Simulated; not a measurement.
## ScCu: enthalpy against pressure

ScCu, Pm-3m, a = 3.209 Å. The structure is a COD entry; whether it is the stable form wasn't checked. The program: PBEsol, PAW, 420 eV, Γ-centred 14×14×14 mesh on 2 atoms, Gaussian smearing 0.10 eV; no spin polarisation. Cell and atoms are relaxed at each pressure, and no other structure is tried, so the rows at high pressure may lie past a change of phase. y is the enthalpy over the state at zero pressure; there V0 = 16.529 Å³/atom. The pressures are the targets, met within 0.05 GPa.

| P (GPa) | y (eV/atom) |
| --- | --- |
| -2.0 | -0.2085 |
| 0.0 | 0.0000 |
| 2.0 | 0.2043 |
| 5.0 | ? |
| 10.0 | 0.9868 |
| 20.0 | 1.9037 |
| 40.0 | 3.5944 |

Q: Fit y = c1 P + c2 P² + c3 P³ to the other rows, say what c1 and c2 mean, and predict the missing value.

A: Least squares on the rows shown. y = 0.10292 P − 0.00044830 P² + 3.0448×10⁻⁶ P³. Since dH/dP = V, c1 is V0: 0.10292 eV/GPa × 160.2 = 16.488 Å³ against 16.529; c2 = −V0/(2B0) gives B0 = 115 GPa, where a Birch–Murnaghan fit to the volumes of the same runs (not shown) gives 99 GPa: a cubic over this range folds the higher terms into c2. At P = 5.0 the fit asked for gives 0.5038 eV/atom. The run gave 0.5038 eV/atom, the same to the digits shown.

Cost: 7 of the runs behind this (inputs of 2 atoms) took 8.1 to 15 s of wall time each (median 13 s), on 1 to 2 threads of Intel Xeon Platinum 8259CL (Skylake/Cascade Lake), where recorded. Of these: PBEsol cell relaxation, 13 s on 2 threads. Some hosts were shared with other jobs. The program was a development build.
